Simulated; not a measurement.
# CoMo2S4 (C2/m): one cell under locks on the spin (series 3), part 2 of 2

Aim: hold or release the moments of CoMo2S4 (C2/m) in several ways at one fixed cell, and compare the energies. Cell and atoms stay fixed.

DFT PBEsol+U (U = 4 eV, J = 0.7 eV on Co d, Mo d), plane waves, PAW.

**5. Total moment locked, 9.00 μB per cell**

input.yaml

```yaml
crystal:
  lattice:
    - [6.34808133, -1.63849987, 0.0]
    - [6.34808133, 1.63849987, 0.0]
    - [-2.53850128, 0.0, 5.32265564]
  atoms:
    - { symbol: Co, position: [0.0, 0.0, 0.0], spin: 3.0 }
    - { symbol: Mo, position: [0.7431, 0.7431, 0.6905], spin: 3.0 }
    - { symbol: Mo, position: [0.2569, 0.2569, 0.3095], spin: 3.0 }
    - { symbol: S, position: [0.6378, 0.6378, 0.9772] }
    - { symbol: S, position: [0.3622, 0.3622, 0.0228] }
    - { symbol: S, position: [0.8955, 0.8955, 0.5589] }
    - { symbol: S, position: [0.1045, 0.1045, 0.4411] }
basis:
  ecutwfc: 420
  ecutrho_ratio: 4
kpoints:
  mp_grid: { grid: [6, 6, 4] }
hamiltonian:
  xc: pbesol
  hubbard:
    sites:
      - { site: 0, l: d, u: 4.0, j: 0.7, starting_ns: [{ spin: up, occupation_matrix: s0up }, { spin: down, occupation_matrix: s0down }] }
      - { site: 1, l: d, u: 4.0, j: 0.7, starting_ns: [{ spin: up, occupation_matrix: s1up }, { spin: down, occupation_matrix: s1down }] }
      - { site: 2, l: d, u: 4.0, j: 0.7, starting_ns: [{ spin: up, occupation_matrix: s2up }, { spin: down, occupation_matrix: s2down }] }
    occupation_matrices:
      s0up:
        matrix:
          - [0.97, 0.0, 0.0, 0.0, 0.0]
          - [0.0, 0.97, 0.0, 0.0, 0.0]
          - [0.0, 0.0, 0.97, 0.0, 0.0]
          - [0.0, 0.0, 0.0, 0.97, 0.0]
          - [0.0, 0.0, 0.0, 0.0, 0.97]
      s0down:
        matrix:
          - [0.03915, -0.09305, 0.0, -0.09574, 0.0]
          - [-0.09305, 0.47213, 0.0, 0.46524, 0.0]
          - [0.0, 0.0, 0.89276, 0.0, -0.25964]
          - [-0.09574, 0.46524, 0.0, 0.49872, 0.0]
          - [0.0, 0.0, -0.25964, 0.0, 0.09724]
      s1up:
        matrix:
          - [0.93011, 0.14905, 0.0, 0.11869, 0.0]
          - [0.14905, 0.41307, 0.0, -0.44351, 0.0]
          - [0.0, 0.0, 0.18451, 0.0, 0.35948]
          - [0.11869, -0.44351, 0.0, 0.61682, 0.0]
          - [0.0, 0.0, 0.35948, 0.0, 0.80549]
      s1down:
        matrix:
          - [0.02, 0.0, 0.0, 0.0, 0.0]
          - [0.0, 0.02, 0.0, 0.0, 0.0]
          - [0.0, 0.0, 0.02, 0.0, 0.0]
          - [0.0, 0.0, 0.0, 0.02, 0.0]
          - [0.0, 0.0, 0.0, 0.0, 0.02]
      s2up:
        matrix:
          - [0.93011, 0.14905, 0.0, 0.11869, 0.0]
          - [0.14905, 0.41307, 0.0, -0.44351, 0.0]
          - [0.0, 0.0, 0.18451, 0.0, 0.35948]
          - [0.11869, -0.44351, 0.0, 0.61682, 0.0]
          - [0.0, 0.0, 0.35948, 0.0, 0.80549]
      s2down:
        matrix:
          - [0.02, 0.0, 0.0, 0.0, 0.0]
          - [0.0, 0.02, 0.0, 0.0, 0.0]
          - [0.0, 0.0, 0.02, 0.0, 0.0]
          - [0.0, 0.0, 0.0, 0.02, 0.0]
          - [0.0, 0.0, 0.0, 0.0, 0.02]
    ns_hold: { iters: 8 }
scf:
  occupations: { method: gaussian, width: 0.05 }
  lower_state_search: "off"
  max_iter: 150
output:
  forces: true
  stress: true
  eigenvalues: true
  populations: true
  hubbard: { sites: [{ site: 0, l: d }, { site: 1, l: d }, { site: 2, l: d }] }
magnetization:
  spin_polarized: true
  initial_magnetization: 9.0
  spin_locking: { lock_magnetization: hard }
```

The typed matrices put 0.97 on the chosen orbitals and 0.02 on the others, and are held for 8 cycles. The lock stays on to the end, so the result is a constrained state.

Run with:

```
dft run input.yaml --threads 4 --pin off --max-ram 6144MiB --backend cpu --events-out ev --progress --plain --runs-dir out
```

Output:

```text
Warning: output.stress: scf.convergence.dr2_threshold = 1e-7 eV (the SCF's general default) is looser than the 7e-10 eV advised for a printed stress (1e-10 eV for each atom of the cell: 7). What an SCF threshold leaves in a stress goes as its square root, and in the free energy as the threshold itself, and one threshold admits the most on a small cell: of the crystals measured, under no hybrid functional and no lock of the moments, on runs that ended without the residual-converged pass, on stresses that held no estimate of that error, the worst erred by over 100 MPa in a component at 1e-7 eV an atom and by under 5 at 1e-10. Set scf.convergence.dr2_threshold to 7e-10 eV or tighter. The threshold is an SCF's pass mark: one that does not reach it within its budget of iterations ends unconverged, or closes short of it on a stop that the run arms, and scf.convergence.dr2_threshold's page says what that costs each kind of run
Warning: RAYON_NUM_THREADS=4 ignored (pool sized by the plan → 4); use --threads N
basis.fft_grid_basis auto: the FFT boxes are laid along the combinations [[1, -1, 0], [0, 1, 0], [0, 0, 1]] of the cell's own vectors, 3.277, 6.556 and 5.897 Å long. The dense box has 24×45×40 points. Along the cell's own vectors, as sized, it would have 45×45×40, 1.88 times as many. Of the 4 symmetry operations that the crystal satisfies within crystal.symmetry.tolerance (time reversal apart; of a slab, those that keep its plane) the dense box along the cell's own vectors carries 4, and the one as laid loses 2 of those. basis.fft_grid_basis: typed keeps the cell's own vectors: state it where this run's energies or levels are differenced outside the engine with another run's, or held beside a run that keeps those vectors.
Co: projections on atomic orbitals take those of the free atom [Ne] 3s2 3p6 3d7 4s2, of charge +0.00 (hamiltonian.pseudopotentials.projection_atoms); the dataset's partial waves leave at most 1.4e-6 of an orbital's norm unspanned inside its sphere
Mo: projections on atomic orbitals take those of the free atom [Ar 3d10] 4s2 4p6 4d5 5s1, of charge +0.00 (hamiltonian.pseudopotentials.projection_atoms); the dataset's partial waves leave at most 6.0e-6 of an orbital's norm unspanned inside its sphere
S: projections on atomic orbitals take those of the free atom [Ne] 3s2 3p4, of charge +0.00 (hamiltonian.pseudopotentials.projection_atoms); the dataset's partial waves leave at most 1.6e-7 of an orbital's norm unspanned inside its sphere
Engine: dft, aarch64-unknown-linux-gnu
Pseudopotentials: kind: paw
Pseudopotential: Co, paw, valence charge 17, recommended cutoff 420 eV (normal), Co.paw
Pseudopotential: Mo, paw, valence charge 14, recommended cutoff 420 eV (normal), Mo.paw
Pseudopotential: S, paw, valence charge 6, recommended cutoff 420 eV (normal), S.paw
Functional definition: PBEsol
  exchange = pbesol_x
  correlation = pbesol_c
Crystal: 7 atoms, lattice volume = 110.725 Å³
Basis set: ecut = 420 eV, 2167 PW (Γ), FFT grids on a1−a2, a2, a3, exchange–correlation on 48×90×80 points (8 copies of the dense FFT grid, shifted against one another)
Bands: 47, of which v1, the nominal top of the filled ones, is band 35 counted from 1 (34 counted from 0)
Symmetry: 4 space group operations
Space group: C2/m (ITA 12), of the structure as read, at distance tolerance 4.8e-5 Å
Magnetic group: BNS 12.58 (UNI 65), of the structure as read, at distance tolerance 4.8e-5 Å
k-points: 47 of 144
Non-local potential: Co, projectors of the file, l = 0: 3, l = 1: 2, l = 2: 3, l = 3: 1
Non-local potential: Mo, projectors of the file, l = 0: 3, l = 1: 2, l = 2: 2, l = 3: 1
Non-local potential: S, projectors of the file, l = 0: 2, l = 1: 2, l = 2: 2
PAW form: soft (Blöchl's): semilocal exchange-correlation on the pseudo side does not see the compensation charge
PAW frozen core: Co, regenerated for the run's functional, and the local potential with it (the file was generated under x = pbe(κ = 0.804, μ = 0.2195149727645171), c = pbe(β = 0.06672455060314922))
PAW frozen core: Mo, regenerated for the run's functional, and the local potential with it (the file was generated under x = pbe(κ = 0.804, μ = 0.2195149727645171), c = pbe(β = 0.06672455060314922))
PAW frozen core: S, regenerated for the run's functional, and the local potential with it (the file was generated under x = pbe(κ = 0.804, μ = 0.2195149727645171), c = pbe(β = 0.06672455060314922))
PAW one-centre angular grid: Co, 590 points (default); XC on 64 Gauss nodes
PAW one-centre angular grid: Mo, 590 points (default); XC on 64 Gauss nodes
PAW one-centre angular grid: S, 110 points (default); XC on 64 Gauss nodes
Initial density: superposition of atomic densities (chi_scale 0.1, normalization cell, long waves kept (reshape's long-wave potential 0.11 eV rms))
Starting moments: Σ|m| = 9 μB on 3 of 7 sites
Initial wavefunctions: pseudopotential atomic-orbital guess
Functional: x = pbesol(κ = 0.804, μ = 0.12345679012345678), c = pbesol(β = 0.046)
SCF iter   1: F=—  HF=-18423.423702 eV  |F-HF|=—  |Δ(HF+E_count)|=         —  Δρ=1.44e-1 (↑8.59e-2 ↓1.44e-1)  dr2=5.57e1  dr2_m=5.72e0  M=9.000 μB ∫|m|=9.002 μB  β_m=0.30  ethr=3.10e-3  ⟨swp⟩=7.6  Hψ=18386  notcnv=0  defer=1
preconditioner: auto → Kerker (q_TF=auto, 2.521 Å⁻¹)  [metal: Δε(μ)=0.016 eV  Ē_g=10.527 eV  σ=0.050 eV  W_gap=0.17  n_scr=34 (ndim 8)  ℏωp=23.7 eV  f_vac=0.000  D(μ)=3.05/eV (n_scr^D=22)]
spin=Collinear: Kerker preconditioning applied to the charge; magnetization (m = ρ↑ − ρ↓) channel mixes plain (no charge-response kernel on spin).
SCF iter   2: F=—  HF=-18419.629718 eV  |F-HF|=—  |Δ(HF+E_count)|=    3.79e0  Δρ=6.16e-2 (↑5.69e-2 ↓6.16e-2)  dr2=9.80e0  dr2_m=1.45e0  M=9.000 μB ∫|m|=9.003 μB  β_m=0.30  ethr=3.10e-3  ⟨swp⟩=3.0  Hψ=10507  notcnv=0  defer=310
preconditioner: auto → Resta (q_TF=auto, 2.521 Å⁻¹)  ε∞=6.4  [insulator: Δε(μ)=0.649 eV  Ē_g=10.151 eV  σ=0.050 eV  W_gap=1.00  n_scr=34 (ndim 8)  ℏωp=23.7 eV  f_vac=0.000  D(μ)=0.00/eV (n_scr^D=0)  ε∞_Penn≈6.4]
spin=Collinear: Resta preconditioning applied to the charge; magnetization (m = ρ↑ − ρ↓) channel mixes plain (no charge-response kernel on spin).
SCF iter   3: F=—  HF=-18418.141981 eV  |F-HF|=—  |Δ(HF+E_count)|=    1.49e0  Δρ=3.48e-2 (↑3.23e-2 ↓3.48e-2)  dr2=2.72e0  dr2_m=6.49e-1  M=9.000 μB ∫|m|=9.003 μB  β_m=0.46  ethr=3.10e-3  ⟨swp⟩=3.1  Hψ=9710  notcnv=0  defer=302
SCF iter   4: F=—  HF=-18418.059535 eV  |F-HF|=—  |Δ(HF+E_count)|=   8.24e-2  Δρ=1.92e-2 (↑1.52e-2 ↓1.92e-2)  dr2=5.25e-1  dr2_m=1.44e-1  M=9.000 μB ∫|m|=9.006 μB  β_m=0.57  ethr=3.10e-3  ⟨swp⟩=2.6  Hψ=6333  notcnv=0  defer=303
SCF iter   5: F=—  HF=-18418.070822 eV  |F-HF|=—  |Δ(HF+E_count)|=   1.13e-2  Δρ=6.07e-3 (↑4.06e-3 ↓6.07e-3)  dr2=4.36e-2  dr2_m=1.28e-2  M=9.000 μB ∫|m|=9.008 μB  β_m=0.67  ethr=7.61e-4  ⟨swp⟩=2.7  Hψ=7687  notcnv=0  defer=313
SCF iter   6: F=—  HF=-18418.075040 eV  |F-HF|=—  |Δ(HF+E_count)|=   4.22e-3  Δρ=1.90e-3 (↑7.59e-4 ↓1.90e-3)  dr2=5.55e-3  dr2_m=6.49e-4  M=9.000 μB ∫|m|=9.008 μB  β_m=0.75  ethr=6.32e-5  ⟨swp⟩=2.2  Hψ=7675  notcnv=0  defer=314
SCF iter   7: F=—  HF=-18418.074510 eV  |F-HF|=—  |Δ(HF+E_count)|=   5.30e-4  Δρ=3.10e-4 (↑3.10e-4 ↓2.97e-4)  dr2=1.66e-4  dr2_m=5.13e-5  M=9.000 μB ∫|m|=9.008 μB  β_m=0.88  ethr=8.05e-6  ⟨swp⟩=2.0  Hψ=6006  notcnv=0  defer=314
SCF iter   8: F=—  HF=-18418.074582 eV  |F-HF|=—  |Δ(HF+E_count)|=   7.20e-5  Δρ=9.89e-5 (↑4.77e-5 ↓9.89e-5)  dr2=2.95e-5  dr2_m=1.11e-6  M=9.000 μB ∫|m|=9.008 μB  β_m=0.92  ethr=2.40e-7  ⟨swp⟩=2.0  Hψ=6576  notcnv=0  defer=314
SCF iter   9: F=—  HF=-18418.074584 eV  |F-HF|=—  |Δ(HF+E_count)|=   2.30e-6  Δρ=4.63e-5 (↑2.13e-5 ↓4.63e-5)  dr2=1.98e-6  dr2_m=9.10e-7  M=9.000 μB ∫|m|=9.008 μB  β_m=0.92  ethr=4.28e-8  ⟨swp⟩=2.0  Hψ=5631  notcnv=0  defer=314
Mixer restart at iter 9: flushing history
[... 7 lines left out ...]
SCF iter  17: F=—  HF=-18420.249930 eV  |F-HF|=—  |Δ(HF+E_count)|=   2.26e-3  Δρ=5.49e-4 (↑2.12e-4 ↓5.49e-4)  dr2=1.81e-4  dr2_m=7.35e-5  M=9.000 μB ∫|m|=9.017 μB  β_m=0.44  ethr=2.87e-9  ⟨swp⟩=3.9  Hψ=11106  notcnv=0  defer=325
SCF iter  18: F=—  HF=-18420.251998 eV  |F-HF|=—  |Δ(HF+E_count)|=   2.07e-3  Δρ=3.49e-4 (↑4.89e-5 ↓3.49e-4)  dr2=3.25e-5  dr2_m=3.03e-5  M=9.000 μB ∫|m|=9.017 μB  β_m=0.75  ethr=2.87e-9  ⟨swp⟩=4.0  Hψ=11395  notcnv=0  defer=325
SCF iter  19: F=—  HF=-18420.253616 eV  |F-HF|=—  |Δ(HF+E_count)|=   1.62e-3  Δρ=3.09e-4 (↑9.92e-5 ↓3.09e-4)  dr2=9.77e-5  dr2_m=1.63e-5  M=9.000 μB ∫|m|=9.017 μB  β_m=0.95  ethr=2.87e-9  ⟨swp⟩=4.3  Hψ=11898  notcnv=0  defer=325
SCF iter  20: F=—  HF=-18420.253737 eV  |F-HF|=—  |Δ(HF+E_count)|=   1.21e-4  Δρ=9.75e-5 (↑3.01e-5 ↓9.75e-5)  dr2=7.33e-6  dr2_m=3.05e-6  M=9.000 μB ∫|m|=9.016 μB  β_m=0.97  ethr=2.87e-9  ⟨swp⟩=3.0  Hψ=9471  notcnv=0  defer=325
SCF iter  21: F=—  HF=-18420.253763 eV  |F-HF|=—  |Δ(HF+E_count)|=   2.64e-5  Δρ=8.45e-5 (↑4.33e-5 ↓8.45e-5)  dr2=1.31e-5  dr2_m=7.26e-7  M=9.000 μB ∫|m|=9.016 μB  β_m=0.99  ethr=2.87e-9  ⟨swp⟩=3.0  Hψ=8120  notcnv=0  defer=325
SCF iter  22: F=—  HF=-18420.253765 eV  |F-HF|=—  |Δ(HF+E_count)|=   2.31e-6  Δρ=2.12e-5 (↑1.02e-5 ↓2.12e-5)  dr2=4.32e-7  dr2_m=8.69e-8  M=9.000 μB ∫|m|=9.016 μB  β_m=0.99  ethr=2.87e-9  ⟨swp⟩=2.2  Hψ=7384  notcnv=0  defer=325
SCF iter  23: F=—  HF=-18420.253766 eV  |F-HF|=—  |Δ(HF+E_count)|=   4.13e-7  Δρ=9.67e-6 (↑5.62e-6 ↓9.67e-6)  dr2=1.52e-7  dr2_m=2.30e-8  M=9.000 μB ∫|m|=9.016 μB  β_m=1.00  ethr=6.25e-10  ⟨swp⟩=2.0  Hψ=7359  notcnv=0  defer=325
iter 24 met the thresholds in force, and the SCF goes on: an eigenvalue changes by 1.28 meV, over its tolerance of 0.50 meV (output.eigenvalues, Limitations)
SCF iter  24: F=-18420.253766 eV  HF=-18420.253766 eV  |F-HF|=4.69e-8  |Δ(HF+E_count)|=   1.20e-7  Δρ=6.69e-6 (↑4.38e-6 ↓6.69e-6)  dr2=8.55e-8  dr2_m=7.78e-9  M=9.000 μB ∫|m|=9.016 μB  β_m=1.00  ethr=1.45e-10  ⟨swp⟩=12.1  Hψ=19605  notcnv=0
SCF iter  25: F=-18420.253766 eV  HF=-18420.253766 eV  |F-HF|=6.12e-9  |Δ(HF+E_count)|=   7.34e-8  Δρ=2.78e-6 (↑1.24e-6 ↓2.78e-6)  dr2=7.53e-9  dr2_m=2.10e-9  M=9.000 μB ∫|m|=9.016 μB  ethr=1.24e-10  ⟨swp⟩=1.9  Hψ=12822  notcnv=0
SCF 1 converged in 25 iterations: F = -18420.253766 eV  dr2 = 7.53e-9
SCF converged after 25 iterations
Stability checked in part: among states of this total moment the steps that led to this state did not find it unstable. No probe was made; neither looks for a lower state of another moment (fixed_total_moment; see scf.lower_state_search)
an eigenvalue changed by more than its tolerance at an iteration that met the thresholds in force, so the SCF went on 1 time: the last check found none over its tolerance
Magnetization: 9.0000 μB (39.0000 up, 30.0000 down)
Absolute magnetization: 9.0164 μB (∫|ρ↑−ρ↓|, with the PAW one-centre terms)
Spin contamination: 0.0322 ħ² per cell (⟨S²⟩ above its minimum at these occupations)
Per-site moments (μB) at R_I (Å): [(2.4795667458990316, 0.9722346194939582), (1.8959554807856076, 0.9795320102596544), (1.895955480785607, 0.9795320102596541), (0.16268919490203804, 1.0075591524512346), (0.16268919490203818, 1.0075591524512344), (0.1628499584657298, 0.9722346194939584), (0.16284995846572967, 0.9722346194939582)]
Free energy (F): -18420.253766 eV
Harris-Foulkes:  -18420.253766 eV  (|F-HF|=6.12e-9)
Internal energy: -18420.253123 eV  (E = F + TS)
E sigma→0 (E₀):  -18420.253445 eV
Entropy (-TS):   -0.000643 eV (-0.092 meV/atom)
Fermi energy:    13.145429 (↑ 14.096858, ↓ 12.235624) eV
--- Per-component energies (eV) ---
  E_band       = -571.699753
  E_kinetic    = 1779.266950
  E_local      = -6989.334016  (includes V_loc(G=0)·N_el)
  E_nonlocal   = 875.995643
  E_hartree    = 2800.894261
  E_xc         = -911.043115
  E_vxc        = -1016.129320  (∫ρ·V_xc dr)
  E_hubbard    = 4.877068  (on-site DFT+U / exact-exchange correction)
  E_vhub       = -18.984624  (the Hubbard potential's part of the band-sum identity)
  E_paw        = -10113.458728  (= ΣΔE_a)
  E_vpaw       = -804.305953  (= ΣTr[D̂ρ^β])
  E_aug_tail   = 0.000138  (compensation charges beyond the density's cutoff)
  E_ewald      = -5868.306140
  E_core_change = 0.854815  (= ΣΔE_core)
  E_smearing   = -0.000643  (= −TS)
  E_closure    = -0.000000  (closes the sum)
  Σ components = -18420.253766   (vs F -18420.253766, Δ=0.00e0)
--- DFT+U+J on-site energies (Liechtenstein; fll double counting; per corrected site; eV) ---
  site 0 (l=d): U=4.0000  J=0.7000  Tr N=7.4264  E_int=87.996608  E_dc=87.327467  E_U=0.669141
  site 1 (l=d): U=4.0000  J=0.7000  Tr N=4.9955  E_int=38.141122  E_dc=36.037158  E_U=2.103964
  site 2 (l=d): U=4.0000  J=0.7000  Tr N=4.9955  E_int=38.141122  E_dc=36.037158  E_U=2.103964
--- Specified on-site occupations, and those of the state reported ---
  electrons in the specified blocks: 12.9500 specified, 17.4174 found
  site 2 (l=d) ↑: largest change of an orbital's occupation 0.4579; electrons 2.9500 specified, 3.8408 found; spectral distance 0.6264
  site 1 (l=d) ↑: largest change of an orbital's occupation 0.4579; electrons 2.9500 specified, 3.8408 found; spectral distance 0.6264
  site 1 (l=d) ↓: largest change of an orbital's occupation 0.3664; electrons 0.1000 specified, 1.1547 found; spectral distance 0.5416
  site 2 (l=d) ↓: largest change of an orbital's occupation 0.3664; electrons 0.1000 specified, 1.1547 found; spectral distance 0.5416
  site 0 (l=d) ↓: largest change of an orbital's occupation 0.2601; electrons 2.0000 specified, 2.4763 found; spectral distance 0.2936
  site 0 (l=d) ↑: largest change of an orbital's occupation 0.0271; electrons 4.8500 specified, 4.9502 found; spectral distance 0.0457
--- Forces (eV/Å), atoms counted from 1 ---
  atom   1  Co     0.00000000     0.00000000     0.00000000
  atom   2  Mo    -3.47355954     0.00000000     4.69012512
  atom   3  Mo     3.47355954    -0.00000000    -4.69012512
  atom   4  S     -0.59783808    -0.00000000    -0.30867694
  atom   5  S      0.59783808     0.00000000     0.30867694
  atom   6  S      1.27284660     0.00000000     0.14922231
  atom   7  S     -1.27284660    -0.00000000    -0.14922231
  max |Σ_I F_I| component: 2.78e-17 eV/Å
--- Stress (GPa, compression-positive) ---
       19.070269       0.000000      -3.302376
        0.000000      25.752019       0.000000
       -3.302504       0.000000      20.965148
  P = ⅓ Tr σ = 21.9291 GPa (219.291 kbar)
--- Band table (eV; the first three rows and the last of 94) ---
  k-point 0 ↑: bands = ["-84.3920", "-48.6466", "-48.5667", "-48.1542", "-47.8019", "-47.4277", "-23.1753", "-22.9535", "-22.8872", "-22.8441", "-22.6949", "-22.6830", "-2.3509", "-0.4994", "-0.3413", "-0.2646", "4.6551", "5.0458", "5.9816", "6.2736", "6.5207", "6.7865", "7.4480", "8.0998", "8.4028", "8.5246", "8.6497", "8.8953", "9.0680", "9.9840", "10.3925", "10.4334", "10.5369", "11.4985", "11.5640", "11.6716", "12.2508", "12.8341", "13.0922", "15.4954", "15.5475", "15.7335", "16.0736", "16.5580", "17.7476", "17.7494", "18.9077"]
[... 3 lines left out ...]
Occupation matrices written to <dir>
--- Löwdin populations: 7 sites ---
  site symbol       q [e]    m [muB]
     0     Co     16.0443     2.4995
     1     Mo     13.5113     2.7242
     2     Mo     13.5113     2.7242
     3      S      6.4139     0.2280
     4      S      6.4139     0.2280
     5      S      6.2981     0.2405
     6      S      6.2981     0.2405
  spilling = 0.007378 (of n_electrons = 69.000000)
--- Occupation matrices: 3 shells (run DFT+U table (all-electron-ortho-atomic); ε = 1.02e-2) ---
  Co0 d_3D: site group C2h (2/m)
  Co0 d_3D up     Tr n = 4.9502  λ = 0.985 0.988 0.990 0.991 0.997  [5× z2 0.20 (T2g 0.60) Ag(0.60)]
  Co0 d_3D dn     Tr n = 2.4763  λ = 0.094 0.196 0.243 0.966 0.977  [x2-y2 0.67 (T2g 1.00) Ag(1.00) | z2 0.99 (Eg 0.98) Ag(1.00) | xy 0.84 (Eg 0.90) Bg(1.00) | xz 0.68 (T2g 0.98) Ag(1.00) | yz 0.84 (T2g 0.90) Bg(1.00)]
  specified occupation → Co0 d_3D up: matrix, ‖Δ‖_F = 0.0457, Tr Δ = -0.1002, displaced = 0.0501, d_λ = 0.0457; orbital distance = 0.0000
  specified occupation → Co0 d_3D dn: matrix, ‖Δ‖_F = 0.4272, Tr Δ = -0.4763, displaced = 0.4299, d_λ = 0.2936; orbital distance = 0.3494
  Mo1 d_4D: site group Cs (m)
  Mo1 d_4D up     Tr n = 3.8408  λ = 0.462 0.463 0.965 0.972 0.979  [2× yz 0.36 A'(0.50) | 3× z2 0.31 A'(0.67)]
  Mo1 d_4D dn     Tr n = 1.1547  λ = 0.118 0.132 0.153 0.365 0.386  [z2 0.94 A'(1.00) | xy 0.76 A''(1.00) | x2-y2 0.61 A'(1.00) | xz 0.57 A'(1.00) | yz 0.76 A''(1.00)]
  specified occupation → Mo1 d_4D up: matrix, ‖Δ‖_F = 0.6413, Tr Δ = -0.8908, displaced = 0.4697, d_λ = 0.6264; orbital distance = 0.1982
  specified occupation → Mo1 d_4D dn: matrix, ‖Δ‖_F = 0.5416, Tr Δ = -1.0547, displaced = 0.5273, d_λ = 0.5416; orbital distance = 0.0000
  Mo2 d_4D: site group Cs (m)
  Mo2 d_4D up     Tr n = 3.8408  λ = 0.462 0.463 0.965 0.972 0.979  [2× yz 0.36 A'(0.50) | 3× z2 0.31 A'(0.67)]
  Mo2 d_4D dn     Tr n = 1.1547  λ = 0.118 0.132 0.153 0.365 0.386  [z2 0.94 A'(1.00) | xy 0.76 A''(1.00) | x2-y2 0.61 A'(1.00) | xz 0.57 A'(1.00) | yz 0.76 A''(1.00)]
  specified occupation → Mo2 d_4D up: matrix, ‖Δ‖_F = 0.6413, Tr Δ = -0.8908, displaced = 0.4697, d_λ = 0.6264; orbital distance = 0.1982
  specified occupation → Mo2 d_4D dn: matrix, ‖Δ‖_F = 0.5416, Tr Δ = -1.0547, displaced = 0.5273, d_λ = 0.5416; orbital distance = 0.0000
  Tr n, λ and their labels are of the run-group-symmetrised matrices; stabiliser: 4 of 8 elements of G0×{1,Θ} (closed), max defect 3.3e-15 at τ = 2.2e-3
```

It took 23 s on 4 threads of Arm Neoverse V2, shared host; peak memory 0.8 GiB.

End state: no gap, pressure 21.9 GPa, moments in spheres Co 2.48; Mo 1.90; S 0.16 μB, largest force component 4.69 eV/Å, 4 symmetry operations imposed.

How the shells are filled (orbitals counted by the eigenvalues of the occupation matrices):

```csv
shell,channel,electrons,over 0.8,0.2 to 0.8,under 0.2
Co 3d (atom 1),up,4.95,5,0,0
Co 3d (atom 1),down,2.48,2,1,2
Mo 4d (atom 2),up,3.84,3,2,0
Mo 4d (atom 2),down,1.15,0,2,3
```

**6. Results**

This closing draws on all 2 parts.

Energies count from the lowest free state and have the smearing extrapolated to zero; for held moments they are taken at the target, with the constraint's term.

| start | energy (meV/atom) | gap (eV) | pressure (GPa) | largest moment (μB) | SCF cycles | time |
| --- | --- | --- | --- | --- | --- | --- |
| ferrimagnetic site moments held at first, then free (earlier series) | 0.0 | 0.19 | 6.7 | 2.32 | 34 | 37 s |
| ferrimagnetic site moments held [held] | 25.8 | 0.19 | 3.1 | 2.30 | 53 | 55 s |
| total moment held at first, then free, 4.50 μB per cell | 48.3 | metal | 3.2 | 2.30 | 25 | 19 s |
| no spin polarisation | 150.7 | metal | -7.8 | 0.00 | 16 | 6.5 s |
| total moment locked, 9.00 μB per cell [held] | 420.1 | metal | 21.9 | 2.48 | 25 | 23 s |

The 2 free runs end at 2 energies more than 1 meV/atom apart (states closer than that can still differ), spread over 48 meV/atom; the lowest came from «ferrimagnetic site moments held at first, then free (earlier series)». Their gaps on the mesh range from zero to 0.19 eV, so the gap depends on the state reached. Only the magnetic starts listed were tried; the real order may differ or need a larger cell, so the ranking holds for this cell alone. Without spin polarisation the energy is 151 meV/atom higher. The cheapest of the held states, «ferrimagnetic site moments held», lies +26 meV/atom from the lowest free state; part of that can come from another filling of the orbitals. The lowest state found need not be the ground state, and the geometry wasn't relaxed for any of them.
